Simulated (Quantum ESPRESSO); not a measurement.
**EuSe under changes of volume**

One of the cells (29.661 Å³/atom); the others are scaled copies at fixed shape and fractional positions:

```xyz
2
Lattice="0.0000 3.0955 3.0955 3.0955 0.0000 3.0955 3.0955 3.0955 0.0000" Properties=species:S:1:pos:R:3 pbc="T T T"
Eu    0.0000    0.0000    0.0000
Se    3.0955    3.0955    3.0955
```

```yaml
Program: Quantum ESPRESSO 7.5
Functional: PBE
Potentials_or_basis: SSSP 1.3 efficiency PBE
Cutoff: 748 eV
Density_cutoff: 5987 eV
k_mesh: 8 × 8 × 8
Occupations: fermi-dirac, width 0.05 eV
Spin: collinear spin, ferromagnetic start
Starting_moments: "[7.0, 0.0] μB"
```

```tsv
volume (Å³/atom)	energy over the lowest point (meV/atom)	pressure (GPa)	moment (μB per cell)
27.882	0.00	0.5	6.97
28.475	0.08	-0.5	6.97
29.068	3.49	-1.4	6.98
29.661	?	?	?
30.255	18.89	-2.8	6.99
30.848	30.31	-3.4	6.99
31.441	43.84	-4.0	6.99
```

What does the run at 29.661 Å³/atom give?

Energy over the lowest point 9.86 meV/atom; pressure -2.1 GPa; moment 6.98 μB per cell.

Worked out: A Birch-Murnaghan fit of order 3 (a polynomial in V^(-2/3)) to the other rows has its minimum at 28.16 Å³/atom with B0 = V·E''(V) = 45 GPa and B' = 4.3. It gives 9.85 meV/atom at 29.661 Å³/atom, against the run's 9.86, and -dE/dV = -2.1 GPa, against -2.1. A straight line through the other rows of the moment, of slope 0.00662 μB per Å³/atom, gives 6.98 μB, against the run's 6.98.

Energies are extrapolated to zero smearing.

Caveats: a cell with one magnetic atom can't hold antiferromagnetic order, which such compounds often take; without U or exact exchange the f levels are misplaced, which can close gaps and shift moments and volumes.

Time and hardware: 7 timed runs behind this (PBE single point; inputs of 2 atoms) needed 2.6 to 3.9 min of wall time each (median 3.2 min), on 2 MPI ranks of Arm Neoverse N1. Launch command: `OMP_NUM_THREADS=1 mpirun -n 2 pw.x -nk 2 -in pw.in > pw.out`. The hosts were shared with other jobs, which can slow a run.
